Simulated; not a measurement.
SiNi2 on a mismatched substrate

Level of theory: DFT PBE, scalar-relativistic, plane waves, PAW. Run with 420 eV cutoff, 12×12×8 k-mesh, Gaussian smearing of 0.10 eV, no spin polarisation.

Starting point, cell and atoms relaxed:

```
CELL_PARAMETERS angstrom
3.91193 0.00000 0.00000
-1.95596 3.38783 0.00000
0.00000 0.00000 4.99145
ATOMIC_POSITIONS crystal
Si 0.33333 0.66667 0.75000
Si 0.66667 0.33333 0.25000
Ni 0.00000 0.00000 0.00000
Ni 0.00000 0.00000 0.50000
Ni 0.33333 0.66667 0.25000
Ni 0.66667 0.33333 0.75000
```

The a-b plane is strained alike in both directions, as on a substrate, while c and the atoms relax within the symmetry that the strain leaves. Stress is positive in compression; energies are free energies at the smearing used, per atom. In a metal the modulus and the response of c depend on the k mesh and the smearing, and in simple metals such as Al they can be off by tens of per cent.

| strain (%) | c (Å) | σ in plane (GPa) | ΔE (meV/atom) |
| --- | --- | --- | --- |
| -6.0 | 5.2954 | 33.29 | 128.89 |
| -4.0 | 5.1729 | 20.83 | 54.90 |
| -2.0 | 5.0703 | 9.84 | 13.21 |
| +0.0 | 4.9915 | 0.00 | 0.00 |
| +2.0 | 4.9295 | -8.48 | 12.05 |
| +4.0 | 4.8797 | -15.54 | 45.86 |
| +6.0 | 4.8388 | -21.23 | 97.91 |

Task: Get the biaxial modulus twice, from the stresses and from the energies of the innermost pair.

Result: From stress: M = −Δσ/Δε = (9.84 − (-8.48)) / 0.040 = 458 GPa. Two in-plane directions each store σε/2, so the energy density is Mε²: M = (mean ΔE)/(V ε²) = 12.63 meV / (11.025 Å³ × 0.020²) × 0.16022 GPa Å³/meV = 459 GPa. The two agree.

Task: How well does Mε², with M from the stresses, predict the outermost points?

Result: 113.5 meV predicted against 128.9 computed at -6.0 %; 113.5 meV predicted against 97.9 computed at +6.0 %. Compression costs more than stretching, the usual sign of bonds that stiffen as they shorten.

Task: How does c respond, and up to what thickness can a film with 1 % or 2 % misfit stay coherent on a thick substrate?

Result: c answers with ε_c = −0.70 ε. In an isotropic solid that ratio is 2ν/(1 − ν), so ν = r/(2 + r) = 0.26. A film of thickness h stores Mε²h per area, 45.8 mJ/m² per nm at 1 %. The Matthews–Blakeslee balance for pure edge misfit dislocations, h = b/(8πf(1 + ν)) × (ln(h/b) + 1), with b taken as the in-plane vector a = 3.91 Å, solved by iteration, gives 4.2 nm at f = 1 % and 1.4 nm at 2 %. This is an isotropic estimate in which the moduli cancel; the real Burgers vector, glide system, anisotropy and slow kinetics can shift it by a factor of a few, mostly upward.

Wall-clock times with 6 atoms in the input, where recorded: PBE single point, 16 s; PBE cell relaxation (6 runs), 85 s to 2.7 min each. They ran on one thread of Intel Xeon Platinum 8259CL (Skylake/Cascade Lake). Launch command: `dft run input.yaml --threads 1 --pin off --max-ram 2560MiB --backend cpu --events-out ev --progress --plain --runs-dir out`. Each time covers all that its run computed. The hosts were shared, and the program was a development build.
